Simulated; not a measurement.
LuC2:

```
Lu C
1.0
    -1.78296    1.78296    3.02895
     1.78296   -1.78296    3.02895
     1.78296    1.78296   -3.02895
Lu C
1 2
Direct
  0.00000 0.00000 0.00000
  0.39206 0.39206 0.00000
  0.60794 0.60794 0.00000
```

The cell comes from a database or a generator and needn't be the stable form of this composition.

Base run:

| Quantity | Value |
| --- | --- |
| Program | unnamed code |
| Functional | PBEsol |
| Potentials or basis | all-electron LAPW, scalar-relativistic |
| Cutoff | 566 eV (chosen from the basis error) |
| Basis error allowed | 0.002 eV/atom |
| k mesh | 10 × 10 × 10 |
| Occupations | fermi-dirac, width 0.05 eV |
| Spin | no spin polarisation |

Its results: pressure -5.1 GPa; largest force 0.004 eV/Å.

Task: The run is repeated on the same cell with these changes: functional from PBEsol to r2SCAN. What comes out?

Result: Pressure -2.4 GPa; largest force 0.491 eV/Å.

Wall-clock times with 3 atoms in the input: PBEsol band structure, 41 s; r2SCAN band structure, 58 s. They ran on 2 threads of Intel Xeon Platinum 8375C (Ice Lake). The times give a sense of scale, and aren't a controlled comparison. The hosts were shared, and the program was a development build.
